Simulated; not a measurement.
## K₂Pb₃C₃O₉F₂: field gradients at two levels of theory

Cell: a Materials Project structure (computed, not necessarily an observed phase), taken as it stands.

```cif
data_K2Pb3C3O9F2
_symmetry_space_group_name_H-M 'P6_3/mmc'
_symmetry_Int_Tables_number 194
_cell_length_a 5.3761
_cell_length_b 5.3761
_cell_length_c 23.6209
_cell_angle_alpha 90.000
_cell_angle_beta 90.000
_cell_angle_gamma 120.000
loop_
_atom_site_label
_atom_site_type_symbol
_atom_site_symmetry_multiplicity
_atom_site_Wyckoff_symbol
_atom_site_fract_x
_atom_site_fract_y
_atom_site_fract_z
K K 4 f 0.3333 0.6667 0.8468
Pb5 Pb 2 c 0.6667 0.3333 0.7500
Pb7 Pb 4 f 0.6667 0.3333 0.9519
C11 C 4 e 0.0000 0.0000 0.9348
C15 C 2 b 0.0000 0.0000 0.7500
O17 O 12 k 0.7200 0.8600 0.9351
O29 O 6 h 0.7202 0.8601 0.7500
F F 4 f 0.6667 0.3333 0.8542
```

One atom of each set is listed.

First run. Method: Kohn–Sham DFT, PBE, plane waves and PAW, scalar-relativistic, 420 eV cutoff, Γ-centred 5×5×1 k-points, Fermi–Dirac smearing 0.02 eV.

| site | V_zz (10²¹ V/m²) | η |
| --- | --- | --- |
| K | -1.93 | 0.00 |
| Pb5 | 8.55 | 0.00 |
| Pb7 | -1.12 | 0.00 |
| C11 | 2.48 | 0.00 |
| C15 | 2.61 | 0.00 |
| O17 | 10.82 | 0.63 |
| O29 | 10.83 | 0.64 |
| F | 8.05 | 0.00 |

Second run. The same atoms and settings, except that spin–orbit coupling is included (fully relativistic PAW files).

(1) What does the second run give?

Results:

(1) 

| site | V_zz | η | change of V_zz |
| --- | --- | --- | --- |
| K | -1.92 | 0.00 | +0.01 |
| Pb5 | 9.43 | 0.00 | +0.88 |
| Pb7 | -0.52 | 0.00 | +0.60 |
| C11 | 2.47 | 0.00 | -0.01 |
| C15 | 2.60 | 0.00 | -0.01 |
| O17 | 10.76 | 0.60 | -0.06 |
| O29 | 10.78 | 0.61 | -0.05 |
| F | 8.60 | 0.00 | +0.55 |

The largest change of V_zz is on Pb5, from 8.55 to 9.43. In per cent, |V_zz| changes by 0 on K, -54 to +10 on Pb, 0 on C, -1 to 0 on O, +7 on F (all sites that start above 0.5).

The largest force is 0.4 eV/Å, so the atoms aren't at the calculated equilibrium and relaxing them would move these values.

Timing: of two timed runs behind this (inputs of 38 atoms), the shorter took 72 s of wall time and the longer 26 min, on one thread of Arm Neoverse V1. Launch command: `dft run input.yaml --threads 1 --pin off --max-ram 3072MiB --backend cpu --events-out ev --progress --plain --runs-dir out`. The hosts were shared, and the program was a development build.
